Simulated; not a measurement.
The system is KTaO3.

```
CELL_PARAMETERS angstrom
3.98830 0.00000 0.00000
0.00000 3.98830 0.00000
0.00000 0.00000 3.98830
ATOMIC_POSITIONS crystal
Ta 0.00000 0.00000 0.00000
K 0.50000 0.50000 0.50000
O 0.00000 0.00000 0.50000
O 0.00000 0.50000 0.00000
O 0.50000 0.00000 0.00000
```

Base run:

| Quantity | Value |
| --- | --- |
| Program | unnamed code |
| Functional | LDA |
| Potentials or basis | all-electron LAPW, scalar-relativistic |
| Cutoff | 432 eV |
| Density cutoff | 1726 eV |
| Basis error allowed | 0.002 eV/atom |
| k mesh | 7 × 7 × 7 |
| Occupations | fermi-dirac, width 0.05 eV |
| Spin | no spin polarisation |

Its results: band gap on the k mesh 2.14 eV, indirect (least direct gap 2.69 eV); pressure -5.5 GPa.

Task: The run is repeated on the same cell with these changes: functional from LDA to r2SCAN. What comes out?

Result: Band gap on the k mesh 2.70 eV, indirect (least direct gap 3.28 eV); pressure 0.3 GPa.

r2SCAN gives the wider gap, since meta-GGAs in the generalised Kohn-Sham scheme recover part of the derivative discontinuity.

Caveats: spin-orbit coupling is left out, which moves the levels of the heavy elements.

A k mesh can miss the band edges.

Not every run made on this cell is shown here.

Wall-clock times with 5 atoms in the input: LDA band structure, 25 s; r2SCAN band structure, 30 s. They ran on 4 threads of Intel Xeon at 2.5 GHz (Skylake/Cascade Lake). Launch command: `dft run input.yaml --threads 4 --pin off --max-ram 12288MiB --backend cpu --events-out ev --progress --plain --runs-dir out`. This isn't a like-for-like benchmark. The hosts were shared, and the program was a development build.
